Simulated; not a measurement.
## SnS: the effect of exact exchange

SnS:

```
Sn S
1.0
     0.00000    3.26514    3.26514
     3.26514    0.00000    3.26514
     3.26514    3.26514    0.00000
Sn S
1 1
Direct
  0.00000 0.00000 0.00000
  0.25000 0.25000 0.25000
```

Measurements of this composition are mostly on another form, of space group No. 62.

Alike in all runs:

```yaml
Program: an electronic-structure code
Task: single point
Functional: HSE(alpha, omega)
Potentials_or_basis: all-electron PAW datasets made for the crystal
Cutoff: 270 eV (chosen from the basis error)
k_mesh: 4 × 4 × 4
Occupations: fermi-dirac, width 0.05 eV
Spin: no spin polarisation
```

| exact exchange | gap on the mesh (eV) | pressure (GPa) |
| --- | --- | --- |
| 0.05 | ? | ? |
| 0.1 | 0.33 | -0.4 |
| 0.15 | 0.41 | -0.5 |
| 0.2 | 0.49 | -0.6 |
| 0.25 | 0.57 | -0.7 |
| 0.3 | 0.66 | -0.8 |
| 0.4 | 0.84 | -1.0 |
| 0.5 | 1.03 | -1.2 |

What does the run with exact exchange 0.05 give?

gap on the mesh 0.26 eV; pressure -0.3 GPa.

Worked out: A straight line through the other rows of the gap on the mesh, of slope 1.75 eV per unit of exact exchange, extrapolates to 0.23 eV, against the run's 0.26. A straight line through the other rows of the pressure, of slope -2 GPa per unit of exact exchange, extrapolates to -0.3 GPa, against the run's -0.3.

Caveats: spin-orbit coupling is left out, which moves the levels of the heavy elements.

A k mesh can miss the band edges.

Run times: 8 timed runs behind this (HSE(alpha single point; inputs of 2 atoms) took 36 to 49 s of wall time each (median 43 s), on one thread of Arm Neoverse V2. Launch command: `dft run input.yaml --threads 1 --pin off --max-ram 3072MiB --backend cpu --events-out ev --progress --plain --runs-dir out`. The hosts were shared, and the program was a development build.
